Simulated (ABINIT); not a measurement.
The system is Si.

```
Si
1.0
     3.83132    0.00000    0.00000
    -1.91566    3.31802    0.00000
     0.00000    0.00000    6.33262
Si
4
Direct
  0.66667 0.33333 0.93699
  0.33333 0.66667 0.43699
  0.66667 0.33333 0.56301
  0.33333 0.66667 0.06301
```

This isn't the form of Si at room conditions, which is diamond.

| Item | Value |
| --- | --- |
| Program | ABINIT 10.8.3 (patched build) |
| Task | relaxation of cell and atoms |
| Functional | PBE |
| Potentials or basis | SG15 NC PBE v1.2 |
| Cutoff | 653 eV |
| k mesh | 6 × 6 × 3 |
| Occupations | fermi-dirac, width 0.05 eV |
| Spin | no spin polarisation |

At the start: pressure 1.9 GPa; volume 20.13 Å³/atom.

Question: How do energy, volume and symmetry change on relaxing?

Answer: Over 9 steps the energy falls by 2.4 meV/atom and the volume is 20.54 Å³/atom (+2.1 %); space group P6_3/mmc (No. 194, to 0.05 Å).

The path:
| step | energy change (eV) | largest force (eV/Å) | pressure (GPa) | volume (Å³) |
| --- | --- | --- | --- | --- |
| 1 | 0.0000 | 0.0094 | 1.88 | 80.50 |
| 2 | -0.0046 | 0.0099 | 1.34 | 80.97 |
| 3 | -0.0093 | 0.0677 | 0.04 | 82.14 |
| 4 | -0.0052 | 0.2297 | -0.37 | 82.52 |
| 5 | -0.0094 | 0.0512 | 0.07 | 82.12 |
| 6 | -0.0095 | 0.0419 | 0.06 | 82.13 |
| 7 | -0.0096 | 0.0005 | 0.00 | 82.18 |
| 8 | -0.0096 | 0.0003 | 0.00 | 82.18 |
| 9 | -0.0096 | 0.0002 | 0.00 | 82.18 |

Final structure:
```yaml
crystal:
  lattice:
    - [3.85909, 0.00000, 0.00000]
    - [-1.92954, 3.34207, 0.00000]
    - [0.00000, 0.00000, 6.37166]
  atoms:
    - { symbol: Si, position: [0.66667, 0.33333, 0.93716] }
    - { symbol: Si, position: [0.33333, 0.66667, 0.43716] }
    - { symbol: Si, position: [0.66667, 0.33333, 0.56284] }
    - { symbol: Si, position: [0.33333, 0.66667, 0.06284] }
```

Run time: the PBE cell relaxation behind this (4 atoms in its input) took 99 s of wall time on one thread of Arm Neoverse V2. Command: `abinit run.abi > log 2>&1`. The host was shared, so the time is rough.
